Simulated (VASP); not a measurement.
# Ta2C (P-3m1) in VASP: a series of runs

One crystal, Ta2C, is run at these levels: PBE+D3(BJ); tasks: single point, relaxation of cell and atoms.

Program: VASP 6.6.1. These are calculated values, not measurements. Logs are shortened: lines on timing, memory, paths and dates and some standing lists are left out, and cuts for length are marked.

### 1 The crystal as given

The structure is trigonal, space group P-3m1 (No. 164). Conventional cell: a = 3.097 Å, b = 3.097 Å, c = 4.924 Å, α = 90.00°, β = 90.00°, γ = 120.00°. Ta (site symmetry 3m) is surrounded by 3 C at 2.18 Å. C (site symmetry -3m) is surrounded by 6 Ta at 2.18 Å.

The cell comes from a database or a generator and needn't be the stable form of this composition.

### 2 Single point, PBE+D3(BJ)

Contents of INCAR:

```
SYSTEM = Ta2C
PREC = Accurate ; ENCUT = 520
EDIFF = 1E-6 ; ISMEAR = 0
SIGMA = 0.1 ; LREAL = .False.
LASPH = .True. ; NELM = 100
ALGO = Fast ; ISIF = 2
LWAVE = .False. ; LCHARG = .False.
GGA = PE ; IVDW = 12
NBANDS = 20
```

Contents of KPOINTS:

```
Automatic mesh
0
Gamma
  18 18 10
  0 0 0
```

Contents of POSCAR:

```
Ta2C
1.0
    3.0972104828      0.0000000000      0.0000000000
   -1.5486052414      2.6822629590      0.0000000000
    0.0000000000      0.0000000000      4.9241329073
Ta C
2 1
Direct
    0.3333333333      0.6666666667      0.2540920407
    0.6666666667      0.3333333333      0.7459079593
    0.0000000000      0.0000000000      0.0000000000
```

Potentials or basis: VASP PAW PBE potentials, release 64 (Ta_pv, C).

Launch:

```console
$ cat potpaw_PBE.64/Ta_pv/POTCAR potpaw_PBE.64/C/POTCAR > POTCAR
$ mpirun -np 1 vasp_std > vasp.out
```

OUTCAR:

```text
SYSTEM = Ta2C
   PREC = Accurate
   ENCUT = 520
   EDIFF = 1E-6
   ISMEAR = 0
   LREAL = .False.
   LASPH = .True.
   NELM = 100
   ISIF = 2
   GGA = PE
   IVDW = 12
 IVDW          = 12

 ion  position               nearest neighbor table
   1  0.333  0.667  0.254-   3 2.18   3 2.18   3 2.18   2 3.01   2 3.01   2 3.01   2 3.08   2 3.08
                             2 3.08
   2  0.667  0.333  0.746-   3 2.18   3 2.18   3 2.18   1 3.01   1 3.01   1 3.01   1 3.08   1 3.08
                             1 3.08
   3  0.000  0.000  0.000-   1 2.18   2 2.18   2 2.18   1 2.18   2 2.18   1 2.18

  LATTYP: Found a hexagonal cell.
 ALAT       =     3.0972104828
 C/A-ratio  =     1.5898605970

  Lattice vectors:

 A1 = (   3.0972104828,   0.0000000000,   0.0000000000)
 A2 = (  -1.5486052414,   2.6822629590,   0.0000000000)
 A3 = (   0.0000000000,   0.0000000000,   4.9241329073)

Analysis of symmetry for initial positions (statically):
=====================================================================
 Subroutine PRICEL returns:
 Original cell was already a primitive cell.

 Routine SETGRP: Setting up the symmetry group for a
 hexagonal supercell.

 Subroutine GETGRP returns: Found 12 space group operations
 (whereof 12 operations were pure point group operations)
 out of a pool of 24 trial point group operations.

The static configuration has the point symmetry D_3d.

Analysis of symmetry for dynamics (positions and initial velocities):
=====================================================================
 Subroutine PRICEL returns:
 Original cell was already a primitive cell.

 Routine SETGRP: Setting up the symmetry group for a
 hexagonal supercell.

 Subroutine GETGRP returns: Found 12 space group operations
 (whereof 12 operations were pure point group operations)
 out of a pool of 24 trial point group operations.

The dynamic configuration has the point symmetry D_3d.

 Subroutine INISYM returns: Found 12 space group operations
 (whereof 12 operations are pure point group operations),
 and found     1 'primitive' translations

----------------------------------------------------------------------------------------

                                     Primitive cell

  volume of cell :      40.9074

  direct lattice vectors                    reciprocal lattice vectors
     3.097210483  0.000000000  0.000000000     0.322871179  0.186409762  0.000000000
    -1.548605241  2.682262959  0.000000000     0.000000000  0.372819524  0.000000000
     0.000000000  0.000000000  4.924132907     0.000000000  0.000000000  0.203081440

  length of vectors
     3.097210483  3.097210483  4.924132907     0.372819524  0.372819524  0.203081440

  position of ions in fractional coordinates (direct lattice)
     0.333333333  0.666666667  0.254092041
     0.666666667  0.333333333  0.745907959
     0.000000000  0.000000000  0.000000000

  ion indices of the primitive-cell ions
   primitive index   ion index
                 1           1
                 2           2
                 3           3

----------------------------------------------------------------------------------------

 KPOINTS: Automatic mesh

Automatic generation of k-mesh.
 Grid dimensions read from file:
 generate k-points for:   18   18   10

 Generating k-lattice:

  Cartesian coordinates                     Fractional coordinates (reciprocal lattice)
     0.017937288  0.010356098  0.000000000     0.055555556  0.000000000  0.000000000
     0.000000000  0.020712196  0.000000000     0.000000000  0.055555556  0.000000000
     0.000000000  0.000000000  0.020308144     0.000000000  0.000000000  0.100000000

  Length of vectors
     0.020712196  0.020712196  0.020308144

  Shift w.r.t. Gamma in fractional coordinates (k-lattice)
     0.000000000  0.000000000  0.000000000

 Subroutine IBZKPT returns following result:
 ===========================================

 Found    330 irreducible k-points:

 Following reciprocal coordinates:
            Coordinates               Weight
  0.000000  0.000000  0.000000      1.000000
  0.055556  0.000000  0.000000      6.000000
  0.111111  0.000000  0.000000      6.000000
  0.166667  0.000000  0.000000      6.000000
  0.222222  0.000000  0.000000      6.000000
  0.277778  0.000000  0.000000      6.000000
[... 16 lines left out ...]
  0.333333  0.111111  0.000000     12.000000
  0.388889  0.111111  0.000000     12.000000
 [... further k-points ...]
   k-points           NKPTS =    330   k-points in BZ     NKDIM =    330   number of bands    NBANDS=     20
   number of dos      NEDOS =    301   number of ions     NIONS =      3
   total plane-waves  NPLWV =  23040
   dimension x,y,z NGX =    24 NGY =   24 NGZ =   40
   dimension x,y,z NGXF=    48 NGYF=   48 NGZF=   80
   ions per type =               2   1
   NGX,Y,Z   is equivalent  to a cutoff of  12.88, 12.88, 13.50 a.u.
   NGXF,Y,Z  is equivalent  to a cutoff of  25.76, 25.76, 27.01 a.u.
 SYSTEM =  Ta2C
   PREC   = accura    normal or accurate (medium, high low for compatibility)
   ISTART =      0    job   : 0-new  1-cont  2-samecut
   ICHARG =      2    charge: 1-file 2-atom 10-const
   ISPIN  =      1    spin polarized calculation?
   LNONCOLLINEAR =      F non collinear calculations
   LSORBIT =      F    spin-orbit coupling
   LASPH  =      T    aspherical Exc in radial PAW
   ENCUT  =  520.0 eV  38.22 Ry    6.18 a.u.   5.76  5.76  9.16*2*pi/ulx,y,z
   NELM   =    100;   NELMIN=  2; NELMDL= -5     # of ELM steps
   EDIFF  = 0.1E-05   stopping-criterion for ELM
[... 8 lines left out ...]
   TEBEG  =    0.0;   TEEND  =   0.0 temperature during run
   PSTRESS=    0.0 pullay stress
   NELECT =      26.0000    total number of electrons
   NUPDOWN=      -1.0000    fix difference up-down
   EMIN   =  10.00;   EMAX   =-10.00  energy-range for DOS
   EFERMI =   0.00;   METHOD = LEGACY
   ISMEAR =     0;   SIGMA  =   0.10  broadening in eV -4-tet -1-fermi 0-gaus
   EFERMI_NEDOS =   21; number of points for ismear=-14 and -15
   IALGO  =     68    algorithm
   IMIX   =      4    mixing-type and parameters
     AMIX     =   0.40;   BMIX     =  1.00
     AMIX_MAG =   1.60;   BMIX_MAG =  1.00
  volume/ion in A,a.u.               =      13.64        92.02
  Fermi-wavevector in a.u.,A,eV,Ry     =   1.407555  2.659893 26.956008  1.981211
  Thomas-Fermi vector in A             =   2.529802
   LORBIT       =      0    0 simple, 1 ext, 2 COOP (PROOUT), +10 PAW based schemes
   GGA     = PE    functional components
   LHFCALC =     F    Hartree Fock is set to
   AEXX    =    0.0000 exact exchange contribution
   IVDW    =    12    specifies the selected vdW correction
   LEPSILON=     F    determine dielectric tensor
   LRPA    =     F    only Hartree local field effects (RPA)
 non-spin polarized calculation
 RMM-DIIS sequential band-by-band and
 Gauss-broadening in eV      SIGMA  =   0.10
  energy-cutoff  :      520.00
  volume of cell :       40.91
 maximum number of plane-waves:      1124
   NGX = 11   NGY = 11   NGZ = 19

 number of electron      26.0000001 magnetization

 Free energy of the ion-electron system (eV)
  ---------------------------------------------------
  ext. energy  EPLUGINS =         0.00000000
  ---------------------------------------------------
  free energy    TOTEN  =       -34.65297870 eV

  energy without entropy =      -34.64954931  energy(sigma->0) =      -34.65126401

 E-fermi :   6.6635     XC(G=0): -12.8227

 val. band max:        6.6610714490   @ k =   0.0556   0.0556   0.4000
 cond. band min:       6.6827504816   @ k =   0.1111   0.0000   0.5000
 fundamental gap:      0.0216790325
 Fermi energy:         6.6634637549

 k-point     1 :       0.0000    0.0000    0.0000
  band No.  band energies     occupation
      1     -28.1938      2.00000
      2     -27.4963      2.00000
      3     -27.4963      2.00000
      4     -27.3803      2.00000
      5     -27.3803      2.00000
      6     -27.2924      2.00000
[... 12 lines left out ...]
     19       9.4780      0.00000
     20      14.1865      0.00000

 k-point     2 :       0.0556    0.0000    0.0000
  band No.  band energies     occupation
      1     -28.1851      2.00000
      2     -27.5154      2.00000
      3     -27.5031      2.00000
      4     -27.3992      2.00000
      5     -27.3821      2.00000
      6     -27.2956      2.00000
[... 12 lines left out ...]
     19       9.8595      0.00000
     20      14.2846      0.00000

 k-point     3 :       0.1111    0.0000    0.0000
  band No.  band energies     occupation
      1     -28.1597      2.00000
      2     -27.5702      2.00000
      3     -27.5219      2.00000
      4     -27.4528      2.00000
      5     -27.3877      2.00000
      6     -27.3053      2.00000
[... 12 lines left out ...]
     19      10.6678      0.00000
     20      14.3251      0.00000

 k-point     4 :       0.1667    0.0000    0.0000
  band No.  band energies     occupation
      1     -28.1190      2.00000
      2     -27.6537      2.00000
      3     -27.5495      2.00000
      4     -27.5330      2.00000
      5     -27.3974      2.00000
      6     -27.3221      2.00000
[... 12 lines left out ...]
     19      11.5729      0.00000
     20      14.1108      0.00000

 k-point     5 :       0.2222    0.0000    0.0000
  band No.  band energies     occupation
      1     -28.0660      2.00000
      2     -27.7554      2.00000
      3     -27.6286      2.00000
      4     -27.5820      2.00000
      5     -27.4105      2.00000
      6     -27.3464      2.00000
[... 12 lines left out ...]
     19      12.4460      0.00000
     20      13.8252      0.00000

 k-point     6 :       0.2778    0.0000    0.0000
  band No.  band energies     occupation
      1     -28.0049      2.00000
      2     -27.8619      2.00000
      3     -27.7271      2.00000
      4     -27.6153      2.00000
      5     -27.4256      2.00000
      6     -27.3779      2.00000
[... 12 lines left out ...]
     19      13.1306      0.00000
     20      13.6789      0.00000

 k-point     7 :       0.3333    0.0000    0.0000
  band No.  band energies     occupation
      1     -27.9746      2.00000
      2     -27.9263      2.00000
      3     -27.8170      2.00000
      4     -27.6456      2.00000
      5     -27.4404      2.00000
      6     -27.4155      2.00000
[... 12 lines left out ...]
     19      13.1849      0.00000
     20      13.7142      0.00000
[... 277 lines left out ...]
 k-point    20 :       0.1667    0.1111    0.0000
  band No.  band energies     occupation
      1     -28.0441      2.00000
      2     -27.7592      2.00000
      3     -27.7131      2.00000
      4     -27.5564      2.00000
      5     -27.4428      2.00000
      6     -27.3568      2.00000
[... 12 lines left out ...]
     19      12.4763      0.00000
     20      13.8612      0.00000

 k-point    21 :       0.2222    0.1111    0.0000
  band No.  band energies     occupation
      1     -27.9849      2.00000
      2     -27.8579      2.00000
      3     -27.7806      2.00000
      4     -27.6061      2.00000
      5     -27.4644      2.00000
      6     -27.3885      2.00000
[... 12 lines left out ...]
     19      12.9498      0.00000
     20      13.8268      0.00000

 k-point    22 :       0.2778    0.1111    0.0000
  band No.  band energies     occupation
      1     -27.9634      2.00000
      2     -27.9092      2.00000
      3     -27.8399      2.00000
      4     -27.6543      2.00000
      5     -27.4838      2.00000
      6     -27.4265      2.00000
[... 12 lines left out ...]
     19      13.0809      0.00000
     20      13.4006      0.00000

 k-point    23 :       0.3333    0.1111    0.0000
  band No.  band energies     occupation
      1     -28.0339      2.00000
      2     -27.8899      2.00000
      3     -27.8495      2.00000
      4     -27.6935      2.00000
      5     -27.4994      2.00000
      6     -27.4677      2.00000
[... 12 lines left out ...]
     19      12.8326      0.00000
     20      13.0648      0.00000

 k-point    24 :       0.3889    0.1111    0.0000
  band No.  band energies     occupation
      1     -28.0823      2.00000
      2     -27.9205      2.00000
      3     -27.7997      2.00000
      4     -27.7187      2.00000
      5     -27.5100      2.00000
      6     -27.5040      2.00000
[... 12 lines left out ...]
     19      12.4078      0.00000
     20      12.8139      0.00000

 [... further k-points ...]

------------------------ aborting loop because EDIFF is reached ----------------------------------------

 Edisp (eV)   -1.55120

 E8    (eV) :    -0.7650

  FORCE on cell =-STRESS in cart. coord.  units (eV):
  Direction    XX          YY          ZZ          XY          YZ          ZX
  --------------------------------------------------------------------------------------
  -------------------------------------------------------------------------------------
  Total       0.11213     0.11213     0.10435     0.00000    -0.00000     0.00000
  in kB       4.39174     4.39174     4.08710     0.00000    -0.00000     0.00000
  external pressure =        4.29 kB  Pullay stress =        0.00 kB

 VOLUME and BASIS-vectors are now :
 -----------------------------------------------------------------------------
  energy-cutoff  :      520.00
  volume of cell :       40.91
      direct lattice vectors                 reciprocal lattice vectors
     3.097210483  0.000000000  0.000000000     0.322871179  0.186409762  0.000000000
    -1.548605241  2.682262959  0.000000000     0.000000000  0.372819524  0.000000000
     0.000000000  0.000000000  4.924132907     0.000000000  0.000000000  0.203081440

 POSITION                                       TOTAL-FORCE (eV/Angst)
 -----------------------------------------------------------------------------------
     -0.00000      1.78818      1.25118        -0.000000     -0.000000      0.039028
      1.54861      0.89409      3.67295         0.000000      0.000000     -0.039028
      0.00000      0.00000      0.00000        -0.000000      0.000000      0.000000
 -----------------------------------------------------------------------------------
    total drift:                                0.000000     -0.000000      0.000000

  FREE ENERGIE OF THE ION-ELECTRON SYSTEM (eV)
  ---------------------------------------------------
  free  energy   TOTEN  =       -36.2041747256 eV

  energy  without entropy=      -36.2007453316  energy(sigma->0) =      -36.20246003
```

It took 6.3 min on 1 thread of AMD EPYC 7R43 (Zen 3), shared host; peak memory 0.33 GiB.

Results:

```yaml
Free_energy: -36.2042 eV
Pressure: 0.4 GPa
Largest_force: 0.039 eV/Å
Band_gap_on_the_k_mesh: none (metal or under the smearing width)
Dispersion_energy_per_atom: -0.517 eV
```

Forces on the atoms (eV/Å):
```
Ta   0.000  0.000  0.039
Ta   0.000  0.000 -0.039
C    0.000  0.000  0.000
```

Caveat: pairwise dispersion overbinds metals, which lowers pressure and volume. The run has no spin-orbit coupling, so splittings on Ta are missing.

### 3 Relaxation of cell and atoms, PBE+D3(BJ)

This run uses another cell than the first one, of 13.83 Å³/atom, 1.015 times its volume.

Contents of INCAR:

```
  PREC = Accurate
  ENCUT = 600
  EDIFF = 1E-6
  ISMEAR = 0
  SIGMA = 0.1
  LREAL = False
  LASPH = True
  NELM = 60
  ALGO = Normal
  ISIF = 3
  LWAVE = False
  LCHARG = False
  GGA = PE
  IVDW = 12
  IBRION = 2
  NSW = 90
  EDIFFG = -0.04
```

Contents of KPOINTS:

```
Automatic mesh
0
Gamma
  6 6 4
```

Contents of POSCAR:

```
Ta2C
1.0
    3.1148898600      0.0000000000      0.0000000000
   -1.5574449300      2.6975739000      0.0000000000
    0.0000000000      0.0000000000      4.9392962500
Ta C
2 1
Direct
    0.3333333400      0.6666666900      0.2538990400
    0.6666666900      0.3333333400      0.7461009600
    0.0000000000      0.0000000000      0.0000000000
```

Potentials or basis: VASP PAW PBE potentials, release 64 (Ta_pv, C).

Launch:

```console
$ cat potpaw_PBE.64/Ta_pv/POTCAR potpaw_PBE.64/C/POTCAR > POTCAR
$ mpirun -np 1 vasp_std > vasp.out
```

It took 63 s on 1 thread of Intel Xeon 6975P-C (Granite Rapids), shared host; peak memory 0.19 GiB.

Results (log left out):

| Item | Value |
| --- | --- |
| Free energy | -36.2163 eV |
| Relaxed volume | 13.62 Å³/atom |
| Relaxed cell | a = 3.095 Å, b = 3.095 Å, c = 4.926 Å, α = 90.00°, β = 90.00°, γ = 120.00° |
| Space group after relaxing (to 0.05 Å) | P-3m1 (No. 164) |
| Energy gained by relaxing | 3.1 meV/atom |
| Ionic steps | 5 |
| Pressure after relaxing | 0.0 GPa |
| Band gap on the k mesh | none (metal or under the smearing width) |
| Dispersion energy per atom | -0.518 eV |

The path:
| step | energy change (eV) | largest force (eV/Å) | pressure (GPa) | volume (Å³) |
| --- | --- | --- | --- | --- |
| 1 | 0.0000 | 0.1610 | -3.78 | 41.50 |
| 2 | 0.0296 | 0.2983 | 9.92 | 39.57 |
| 3 | -0.0080 | 0.2092 | 0.28 | 40.88 |
| 4 | -0.0090 | 0.1104 | -0.16 | 40.86 |
| 5 | -0.0094 | 0.0003 | -0.02 | 40.87 |

Final structure:
```
Ta C
1.0
     3.09521    0.00000    0.00000
    -1.54761    2.68053    0.00000
     0.00000    0.00000    4.92554
Ta C
2 1
Direct
  0.33333 0.66667 0.25563
  0.66667 0.33333 0.74437
  0.00000 0.00000 0.00000
```

Levels at points of the mesh, in eV from the Fermi level:
```tsv
k point	band 9	band 10	band 11	band 12	band 13	band 14	band 15	band 16	band 17
(0.00, 0.00, 0.00)	-3.59	-3.59	-3.15	-0.06	0.45	0.45	1.10	1.10	2.23
(0.50, 0.00, 0.00)	-4.46	-4.04	-3.84	-1.92	-0.31	3.16	3.42	4.65	5.12
(0.00, 0.00, 0.50)	-3.85	-3.85	-2.02	-1.56	-0.34	-0.34	2.97	2.97	3.41
(0.50, 0.00, 0.50)	-4.74	-3.58	-2.57	-1.28	-1.08	1.30	1.39	4.34	4.80
```

Caveat: the k mesh is coarse (spacing up to 0.39 Å⁻¹), so the values aren't converged; pairwise dispersion overbinds metals, which lowers pressure and volume. The run has no spin-orbit coupling, so splittings on Ta are missing.
